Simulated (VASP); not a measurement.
Set up this calculation in VASP 6.6.1, as the native input.

- Task: single point
- Functional: HSE(alpha, omega)
- Potentials or basis: VASP PAW PBE potentials, release 64 (O, Li_sv)
- Cutoff: 520 eV
- k mesh: 5 × 5 × 6
- Occupations: fermi-dirac, width 0.05 eV
- Spin: no spin polarisation
- Screening parameter: 0.4
- Grid for exact exchange (PRECFOCK): Fast
- Further INCAR settings: ALGO = Normal; EDIFF = 1e-07

The system is LiO.

```xyz
2
Lattice="2.6716 0.0000 0.0000 0.0000 2.6716 0.0000 0.0000 0.0000 2.1319" Properties=species:S:1:pos:R:3 pbc="T T T"
O     1.3358    1.3358    1.0659
Li    0.0000    0.0000    0.0000
```

The cell comes from a database or a generator and needn't be the stable form of this composition.

The input as run:

POSCAR

```
LiO
1.0
    2.6716060000      0.0000000000      0.0000000000
    0.0000000000      2.6716060000      0.0000000000
    0.0000000000      0.0000000000      2.1318820000
O Li
1 1
Direct
    0.5000000000      0.5000000000      0.5000000000
    0.0000000000      0.0000000000      0.0000000000
```

INCAR.step1

```
ALGO = Normal
EDIFF = 1E-5
ENCUT = 520
GGA = PE
ISIF = 2
ISMEAR = -1
LASPH = True
LCHARG = False
LREAL = False
LWAVE = True
NELM = 80
PREC = Accurate
SIGMA = 0.05
```

INCAR.step2

```
AEXX = 0.25
ALGO = Normal
EDIFF = 1E-7
ENCUT = 520
GGA = PE
HFSCREEN = 0.4
ISIF = 2
ISMEAR = -1
ISTART = 1
LASPH = True
LCHARG = False
LHFCALC = True
LREAL = False
LWAVE = False
NELM = 80
PREC = Accurate
PRECFOCK = Fast
SIGMA = 0.05
```

KPOINTS

```
k-points
0
Gamma
  5 5 6
```

Potentials or basis: VASP PAW PBE potentials, release 64 (O, Li_sv).

The run is started by

```sh
$ cat potpaw_PBE.64/O/POTCAR potpaw_PBE.64/Li_sv/POTCAR > POTCAR
$ cp INCAR.step1 INCAR
$ mpirun -np 1 vasp_std > vasp.out
$ cp INCAR.step2 INCAR
$ mpirun -np 1 vasp_std > vasp.out
```

It gave:

| Item | Value |
| --- | --- |
| Band gap on the k mesh | none (metal or under the smearing width) |

Caveat: the k mesh is coarse (spacing up to 0.49 Å⁻¹), so the values aren't converged, least of all with exact exchange; an odd number of electrons without spin polarisation forces a metal; a magnetic or distorted state may lie lower.

Wall time 3.5 min on 1 thread of Intel(R) Xeon(R) Platinum 8375C CPU @ 2.90GHz (Ice Lake), on a shared host, peak memory 0.21 GiB.
